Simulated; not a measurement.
MgSe (Fm-3m), a film clamped to a substrate

Computed with DFT PBEsol, scalar-relativistic, plane waves, PAW. Settings: plane waves to 420 eV, k-mesh 8×8×8 (Γ-centred), Gaussian smearing 0.05 eV. No spin polarisation. Energies are free energies at this smearing, counted from the undisturbed cell; pressure is positive in compression.

Zero of the scan (as given, not relaxed at this level; it stands at 0.0 GPa):

```
Mg Se
1.0
     0.00000    2.72550    2.72550
     2.72550    0.00000    2.72550
     2.72550    2.72550    0.00000
Mg Se
1 1
Direct
  0.00000 0.00000 0.00000
  0.50000 0.50000 0.50000
```

The cell (2 atoms, V0 = 40.49 Å³) is strained by p along both x and y and by q along z, fractional coordinates fixed. τp = (1/V0) ∂E/∂p = (σxx + σyy)(1 + p)(1 + q) and τq = (1/V0) ∂E/∂q = σzz(1 + p)², with tension positive.

| p | q | ΔE (meV/atom) | τp (GPa) | τq (GPa) |
| --- | --- | --- | --- | --- |
| 0.000 | 0.000 | 0.00 | 0.09 | 0.05 |
| -0.025 | 0.000 | 13.56 | -9.08 | -1.64 |
| 0.025 | 0.000 | 11.84 | 7.08 | 1.74 |
| 0.000 | -0.025 | 5.36 | -1.66 | -3.61 |
| 0.000 | 0.025 | 4.66 | 1.73 | 2.77 |

Problem. Get the second derivatives of the energy density.

Solution. Central differences give A = ∂τp/∂p = 323 GPa (C11 + C22 + 2 C12), C = ∂τq/∂q = 128 GPa (C33) and the cross term B = ∂τq/∂p = 68 GPa (C13 + C23); ∂τp/∂q = 68 GPa must equal B, and any difference shows higher-order terms. The ions are clamped. In a cubic crystal C11 = C = 128, C12 = B/2 = 34 GPa and A should be 2(C11 + C12) = 323 GPa; the bulk modulus is (C11 + 2 C12)/3 = 65 GPa.

Problem. A film of this crystal grows with z along the normal on a substrate that imposes p. How does its thickness respond, and what does the misfit cost?

Solution. Count p and q from the stress-free cell. A free surface needs τq = 0, so q = −(B/C) p = -0.53 p. The energy density left is (A − B²/C) p²/2 = M p², with the biaxial modulus M = 144 GPa; a misfit of 1 % costs 1.82 meV/atom, against 2.04 meV/atom if the thickness were held.

At p = -0.050 the energies along q are 106.9 (q = -0.050), 76.6 (q = -0.025), 60.3 (q = 0.000), 54.7 (q = 0.025), 57.2 (q = 0.050) meV/atom.

Problem. Does the linear rule hold at this misfit?

Solution. A parabola through the lowest point and its neighbours has its minimum at q = 0.030, 54.6 meV/atom. With the stress left in the starting cell, τp0 and τq0, linear elasticity gives q = −(τq0 + Bp)/C = 0.026 and E = V0(τp0 p + τq0 q + Ap²/2 + Bpq + Cq²/2)/N = 45.0 meV/atom. The energies differ by more than a tenth, so the quadratic law fails here: the gap holds the anharmonic part, with some error from the wide steps. Cubic terms also shift the vertex of so wide a parabola.

Run times: 25 of the runs behind this (PBEsol single point; inputs of 2 atoms) took 1 to 1.9 s of wall time each (median 1.7 s), on one thread (processor not recorded). Launch command: `dft run input.yaml --threads 1 --pin off --max-ram 1228MiB --backend cpu --events-out ev --progress --plain --runs-dir out`. The program was a development build.
